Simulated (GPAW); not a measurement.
# LuAl3 (Pm-3m) in GPAW: convergence with k mesh

Aim: find how far k mesh must go before the results for LuAl3 settle, at PBE. This setting moves, with any that are tied to it; all else stays.

All numbers are computed with GPAW 26.7.0; they aren't measurements. Logs are shortened: lines on timing, memory, paths and dates and some standing lists are left out, and cuts for length are marked. The log counts tension as positive stress, the text compression.

## Step 1: The crystal as given

It takes space group Pm-3m (No. 221, cubic). The conventional cell has a = 4.169 Å, b = 4.169 Å, c = 4.169 Å, α = 90.00°, β = 90.00°, γ = 90.00°. Lu (site symmetry m-3m) has 12 Al at 2.95 Å as nearest neighbours. Al (site symmetry 4/mmm) is surrounded by 4 Lu at 2.95 Å and 8 Al at 2.95 Å.

The cell comes from a database or a generator and needn't be the stable form of this composition.

## Step 2: With k mesh 2 × 2 × 2

File run.py:

```python
from ase.dft.bandgap import bandgap
from ase.io import read, write
from ase.units import GPa
from gpaw import GPAW, PW

atoms = read('POSCAR')

calc = GPAW(mode=PW(800),
            xc='PBE',
            kpts={'size': (2, 2, 2), 'gamma': True},
            occupations={'name': 'fermi-dirac', 'width': 0.05},
            nbands=34,
            convergence={'density': 1e-05, 'energy': 1e-05},
            maxiter=100,
            txt='gpaw.txt')
atoms.calc = calc
energy = atoms.get_potential_energy()
forces = atoms.get_forces()
stress = atoms.get_stress()
calc.write('gs.gpw')
write('result.traj', atoms)
print(f'Energy: {energy:.6f} eV')
print('Forces (eV/A):')
print(forces.round(4))
print('Stress (GPa):', (stress / GPa).round(3))
print('Fermi level:', round(calc.get_fermi_level(), 4), 'eV')
print(f'Gap: {bandgap(calc)[0]:.4f} eV, direct: {bandgap(calc, direct=True)[0]:.4f} eV')
```

File POSCAR:

```
LuAl3
1.0
    4.1685422600      0.0000000000      0.0000000000
    0.0000000000      4.1685422600      0.0000000000
    0.0000000000      0.0000000000      4.1685422600
Lu Al
1 3
Direct
    0.0000000000      0.0000000000      0.0000000000
    0.5000000000      0.0000000000      0.5000000000
    0.5000000000      0.5000000000      0.0000000000
    0.0000000000      0.5000000000      0.5000000000
```

Potentials or basis: GPAW PAW data sets (gpaw-data 1.2.1), pw.

Started as:

```bash
$ OMP_NUM_THREADS=1 python run.py
```

Wall time 13 s (1 thread of Arm Neoverse V2, shared host); peak memory 0.2 GiB.

Results:

```
Free energy            : -15.6831 eV
Pressure               : 3.7 GPa
Band gap on the k mesh : none (metal or under the smearing width)
```

## Step 3: With k mesh 3 × 3 × 3

run.py: that of step 2 with these lines changed.

```diff
@@ -9,3 +9,3 @@
             xc='PBE',
-            kpts={'size': (2, 2, 2), 'gamma': True},
+            kpts={'size': (3, 3, 3), 'gamma': True},
             occupations={'name': 'fermi-dirac', 'width': 0.05},
```

POSCAR is that of step 2.

Potentials or basis: GPAW PAW data sets (gpaw-data 1.2.1), pw.

Started as:

```bash
$ OMP_NUM_THREADS=1 python run.py
```

Wall time 13 s (1 thread of Arm Neoverse V2, shared host); peak memory 0.2 GiB.

Results:

* Free energy: -16.6754 eV
* Pressure: 1.0 GPa
* Band gap on the k mesh: none (metal or under the smearing width)

## Step 4: With k mesh 4 × 4 × 4

run.py: that of step 3 with these lines changed.

```diff
@@ -9,3 +9,3 @@
             xc='PBE',
-            kpts={'size': (3, 3, 3), 'gamma': True},
+            kpts={'size': (4, 4, 4), 'gamma': True},
             occupations={'name': 'fermi-dirac', 'width': 0.05},
```

POSCAR is that of step 3.

Started as:

```bash
$ OMP_NUM_THREADS=1 python run.py
```

Wall time 24 s (1 thread of Arm Neoverse V2, shared host); peak memory 0.21 GiB.

It converged, with:

| Quantity | Value |
| --- | --- |
| Free energy | -16.7711 eV |
| Pressure | 2.3 GPa |
| Band gap on the k mesh | none (metal or under the smearing width) |

## Step 5: With k mesh 5 × 5 × 5

run.py: that of step 4 with these lines changed.

```diff
@@ -9,3 +9,3 @@
             xc='PBE',
-            kpts={'size': (4, 4, 4), 'gamma': True},
+            kpts={'size': (5, 5, 5), 'gamma': True},
             occupations={'name': 'fermi-dirac', 'width': 0.05},
```

POSCAR is that of step 4.

Started as:

```bash
$ OMP_NUM_THREADS=1 python run.py
```

Wall time 24 s (1 thread of Arm Neoverse V2, shared host); peak memory 0.21 GiB.

It converged, with:

```yaml
Free_energy: -16.8928 eV
Pressure: 1.3 GPa
Band_gap_on_the_k_mesh: none (metal or under the smearing width)
```

## Step 6: With k mesh 6 × 6 × 6

run.py: that of step 5 with these lines changed.

```diff
@@ -9,3 +9,3 @@
             xc='PBE',
-            kpts={'size': (5, 5, 5), 'gamma': True},
+            kpts={'size': (6, 6, 6), 'gamma': True},
             occupations={'name': 'fermi-dirac', 'width': 0.05},
```

POSCAR is that of step 5.

Potentials or basis: GPAW PAW data sets (gpaw-data 1.2.1), pw.

Started as:

```bash
$ OMP_NUM_THREADS=1 python run.py
```

Wall time 44 s (1 thread of Arm Neoverse V2, shared host); peak memory 0.24 GiB.

It converged, with:

| Item | Value |
| --- | --- |
| Free energy | -16.8752 eV |
| Pressure | 1.4 GPa |
| Band gap on the k mesh | none (metal or under the smearing width) |

## Step 7: With k mesh 7 × 7 × 7

run.py: that of step 6 with these lines changed.

```diff
@@ -9,3 +9,3 @@
             xc='PBE',
-            kpts={'size': (6, 6, 6), 'gamma': True},
+            kpts={'size': (7, 7, 7), 'gamma': True},
             occupations={'name': 'fermi-dirac', 'width': 0.05},
```

POSCAR is that of step 6.

Started as:

```bash
$ OMP_NUM_THREADS=1 python run.py
```

Run time: 44 s. Hardware: 1 thread of Arm Neoverse V2, shared host; peak memory 0.24 GiB.

It converged, with:

```
Free energy            : -16.8807 eV
Pressure               : 1.2 GPa
Band gap on the k mesh : none (metal or under the smearing width)
```

## Step 8: With k mesh 9 × 9 × 9

run.py: that of step 7 with these lines changed.

```diff
@@ -9,3 +9,3 @@
             xc='PBE',
-            kpts={'size': (7, 7, 7), 'gamma': True},
+            kpts={'size': (9, 9, 9), 'gamma': True},
             occupations={'name': 'fermi-dirac', 'width': 0.05},
```

POSCAR is that of step 7.

Potentials or basis: GPAW PAW data sets (gpaw-data 1.2.1), pw.

Started as:

```bash
$ OMP_NUM_THREADS=1 python run.py
```

gpaw.txt:

```text
__  _  _
 | _ |_)|_||  |
 |__||  | ||/\| - 26.7.0

Input parameters:
  mode=PW(ecut=800.0),
  convergence={'density': 1e-05, 'energy': 1e-05},
  kpts=MonkhorstPack(size=(9, 9, 9), gamma=True),
  maxiter=100,
  nbands=34,
  occupations=Occupations(name='fermi-dirac', width=0.05),
  xc=XC(name='PBE')

Diagonalizing LCAO Hamiltonian
Converting LCAO to pw mode
    .---------.
   /|         |
  / |         |
 *  |         |
 | Al         |
 |  .---------.
 | /  All    /
 |/         /
 Lu--------*

Atoms  # Å, Bohr magnetons
|   | symbol |        x |        y |        z |    initial magnetic moments |
|---|--------|----------|----------|----------|-----------------------------|
| 0 |     Lu | 0.000000 | 0.000000 | 0.000000 | ( 0.0000,  0.0000,  0.0000) |
| 1 |     Al | 2.084271 | 0.000000 | 2.084271 | ( 0.0000,  0.0000,  0.0000) |
| 2 |     Al | 2.084271 | 2.084271 | 0.000000 | ( 0.0000,  0.0000,  0.0000) |
| 3 |     Al | 0.000000 | 2.084271 | 2.084271 | ( 0.0000,  0.0000,  0.0000) |

Unit cell  # Å
| periodic |        x |        y |        z |  lengths |    angles |
|----------|----------|----------|----------|----------|-----------|
|      yes | 4.168542 | 0.000000 | 0.000000 | 4.168542 | 90.000000 |
|      yes | 0.000000 | 4.168542 | 0.000000 | 4.168542 | 90.000000 |
|      yes | 0.000000 | 0.000000 | 4.168542 | 4.168542 | 90.000000 |

Number of symmetries: 48
Symmetry operations  # r_c * U_cc + t_c -> r_c
|    | kind |            matrix            |
|----|------|------------------------------|
|  0 |  E   |  1, 0, 0,  0, 1, 0,  0, 0, 1 |
|  1 |  σ   |  1, 0, 0,  0, 1, 0,  0, 0,-1 |
|  2 |  σ   |  1, 0, 0,  0, 0, 1,  0, 1, 0 |
|  3 |  C4  |  1, 0, 0,  0, 0, 1,  0,-1, 0 |
|  4 |  C4  |  1, 0, 0,  0, 0,-1,  0, 1, 0 |
|  5 |  σ   |  1, 0, 0,  0, 0,-1,  0,-1, 0 |
|  6 |  σ   |  1, 0, 0,  0,-1, 0,  0, 0, 1 |
|  7 |  C2  |  1, 0, 0,  0,-1, 0,  0, 0,-1 |
|  8 |  σ   |  0, 1, 0,  1, 0, 0,  0, 0, 1 |
|  9 |  C2  |  0, 1, 0,  1, 0, 0,  0, 0,-1 |
| 10 |  C3  |  0, 1, 0,  0, 0, 1,  1, 0, 0 |
| 11 |  S6  |  0, 1, 0,  0, 0, 1, -1, 0, 0 |
| 12 |  S6  |  0, 1, 0,  0, 0,-1,  1, 0, 0 |
| 13 |  C3  |  0, 1, 0,  0, 0,-1, -1, 0, 0 |
| 14 |  C4  |  0, 1, 0, -1, 0, 0,  0, 0, 1 |
[... 131 lines left out ...]

Reference energy: -416097.504942  # eV

eigensolver:
  PPCG
  Converge bands: occupied
  niter=2

density mixing:
  MSR1-Mixer
  Pratt-step length: 0.05
  Maximum mixing coefficient: 0.75
  Old densities: 10
  SVD Regularization: 0.005
  Good broyden scale: 1.0
  Trust region scale: 1.0
  Backstep threshold: 4.0
  History deletion threshold: 6.0
  Fourier metric: weight=20.0, sigma=0.015

occupation numbers:
  Fermi-Dirac:
    width: 0.0500  # eV

poisson solver:
  ecut: 6400.0  # eV

xc functional:
[... 9 lines left out ...]
|iter     | |      energy | eigst |  dens |
|---------|-|-------------|-------|-------|
|iter:   1| |  -17.123364 | -0.05 |       |
|iter:   2| |  -17.062225 | -2.15 | -1.32 |
|iter:   3| |  -16.864764 | -1.70 | -1.35 |
|iter:   4| |  -16.869106 | -3.48 | -1.71 |
|iter:   5| |  -16.869022 | -3.21 | -2.07 |
|iter:   6| |  -16.869162c| -5.12 | -2.89 |
|iter:   7| |  -16.869147c| -5.49 | -3.33 |
|iter:   8| |  -16.869148c| -7.01 | -3.90 |
|iter:   9| |  -16.869148c| -8.05c| -4.35 |
|iter:  10| |  -16.869148c| -7.93c| -5.47c|

Converged in 10 steps
Energy contributions relative to reference atoms: (reference = -416097.504942)

Energy contributions:
  Kinetic:           3.344981
  Coulomb:           3.516210
  Zero:             -0.073982
  External:          0.000000
  Xc:              -23.648381
  Entropy:          -0.015952
  Spinorbit:         0.000000
  ----------------------------
  Free energy:     -16.877124
  Extrapolated:    -16.869148

dipole moment: (-26.279796, -26.279796, -26.279796)  # |e|*Ang

Fermi level: 8.236
Eigenvalues  # (at kpt = [0.000, 0.000, 0.000])
| band index |      eig [eV] | occ [0-2] |
|------------|---------------|-----------|
|          0 |       -47.494 |     2.000 |
|        ... |               |           |
|          9 |         3.644 |     2.000 |
|         10 |         3.644 |     2.000 |
|         11 |         3.677 |     2.000 |
|         12 |         5.333 |     2.000 |
|         13 |         5.333 |     2.000 |
|         14 |         6.632 |     2.000 |
[... 8 lines left out ...]
|         23 |        13.078 |     0.000 |
|         24 |        14.176 |     0.000 |
|        ... |               |           |
|         33 |        22.601 |     0.000 |

No gap
No difference between direct/indirect transitions

Forces  # eV/Ang
|        x |        y |       z |
|----------|----------|---------|
|  0.00000 |  0.00000 | 0.00000 |  # Lu   0
|  0.00000 | -0.00000 | 0.00000 |  # Al   1
|  0.00000 | -0.00000 | 0.00000 |  # Al   2
| -0.00000 |  0.00000 | 0.00000 |  # Al   3

Stress tensor  # eV/Ang^3
|         x |         y |         z |
|-----------|-----------|-----------|
| -0.008670 | -0.000000 |  0.000000 |
| -0.000000 | -0.008670 |  0.000000 |
|  0.000000 |  0.000000 | -0.008670 |

# Writing to gs.gpw (mode='')
```

Wall time 77 s (1 thread of Arm Neoverse V2, shared host); peak memory 0.28 GiB.

What came out:

* Free energy: -16.8771 eV
* Pressure: 1.4 GPa
* Band gap on the k mesh: none (metal or under the smearing width)

## Step 9: Summary

```
   k mesh  energy less the tightest run, at zero smearing (meV/atom)  pressure (GPa)  SCF cycles  CPU time (s)  peak memory (GiB)
2 × 2 × 2                                                     300.79            3.71          10            13                0.2
3 × 3 × 3                                                      50.96            1.03          10            13                0.2
4 × 4 × 4                                                      28.42            2.35          10            24               0.21
5 × 5 × 5                                                      -3.47            1.28          10            24               0.21
6 × 6 × 6                                                       0.86            1.44          10            44               0.24
7 × 7 × 7                                                      -0.92            1.21          10            43               0.24
9 × 9 × 9                                                       0.00            1.39          10            77               0.28
```

Against the tightest run, the energy stays within 1 meV/atom from 6 × 6 × 6 on. Not settled before the last step: the pressure (to 0.1 GPa). Meshes of other sizes hit other points, so gaps and Fermi surfaces needn't settle smoothly. The tightest run that finished is the yardstick and may itself not be fully converged.

Caveats: one-centre terms of the f shell are cut off.
